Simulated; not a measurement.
The system is MgTe.

```xyz
4
Lattice="4.5200 0.0000 0.0000 -2.2600 3.9144 0.0000 0.0000 0.0000 7.3300" Properties=species:S:1:pos:R:3 pbc="T T T"
Te    2.2600    1.3048    6.4870
Te    0.0000    2.6096    2.8220
Mg    2.2600    1.3048    3.6650
Mg    0.0000    2.6096    0.0000
```

Base run:

| Property | Result |
| --- | --- |
| Program | unnamed code |
| Functional | LDA |
| Potentials or basis | built-in PAW |
| Cutoff | 420 eV (not typed: the program's choice for these potentials) |
| k mesh | 7 × 7 × 4 |
| Occupations | gaussian, width 0.05 eV |
| Spin | no spin polarisation |

Its results: band gap on the k mesh 2.32 eV, direct; pressure -0.1 GPa; largest force 0.219 eV/Å.

Question: The run is repeated on the same cell with these changes: functional from LDA to PBEsol; occupations from gaussian, width 0.05 eV to fermi-dirac, width 0.02 eV. What comes out?

Answer: Band gap on the k mesh 2.43 eV, direct; pressure 1.2 GPa; largest force 0.225 eV/Å.

Caveats: odd divisions of the mesh miss points on the zone boundary, where band edges often lie, so the gap on the mesh can be too wide; spin-orbit coupling is left out, which moves the levels of the heavy elements; the PAW data sets come from PBE, with cores solved anew for the run's functional, which leaves a small shift of forces and pressure.

Timing: of two timed runs behind this (inputs of 4 atoms), the shorter took 4 s of wall time and the longer 6.7 s, on 2 threads of Arm Neoverse V1. Of these: LDA single point, 4 s. Launch command: `dft run input.yaml --threads 2 --pin off --max-ram 5632MiB --backend cpu --events-out ev --progress --plain --runs-dir out`. The hosts were shared, and the program was a development build.
